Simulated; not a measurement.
Runs of the program on NiS. Symmetry: P6_3/mmc, No. 194, hexagonal system. The conventional cell has a = 3.425 Å, b = 3.425 Å, c = 5.340 Å, α = 90.00°, β = 90.00°, γ = 120.00°. Around Ni (site symmetry -3m) lie 6 S at 2.39 Å and 2 Ni at 2.67 Å. S (site symmetry -6m2) has 6 Ni at 2.39 Å as nearest neighbours.

| level | spin | U | hubbard projectors | double counting | gap on the mesh (eV) | pressure (GPa) | moment (μB) |
| --- | --- | --- | --- | --- | --- | --- | --- |
| LDA | collinear, ferromagnetic start | - | - | - | none | -12.7 | 0.00 |
| LDA | off | - | - | - | none | -12.7 | - |
| PBE+U | collinear, program default start | Ni d U = 8 eV | ortho-atomic (the default) | fll (the default) | 0.56 | 22.2 | (a) |
| LDA | collinear, antiferromagnetic start | - | - | - | none | -12.7 | 0.00 |

Alike in all rows: task single point; potentials or basis built-in PAW; cell as given; k mesh 6 × 6 × 4; cutoff (eV) 420; smearing gaussian 0.05 eV.

Fill in the values left out.

(a) 4.00.

Caveats: the PAW data sets come from PBE, with cores solved anew for the run's functional, which leaves a small shift of forces and pressure (some runs); the starting moments weren't kept (some runs); the magnetic or orbital state may not be the lowest (some runs).

A k mesh can miss the band edges.

A gap of «none» marks a metal or a gap under the smearing width.

Wall-clock times with 4 atoms in the input: LDA single point (3 runs), 1.8 to 17 s each; PBE+U single point, 26 s. They ran on 2 threads of Intel Xeon at 2.7 GHz. Launch command: `dft run input.yaml --threads 2 --pin off --max-ram 5632MiB --backend cpu --events-out ev --progress --plain --runs-dir out`. This isn't a like-for-like benchmark. The hosts were shared, and the program was a development build.
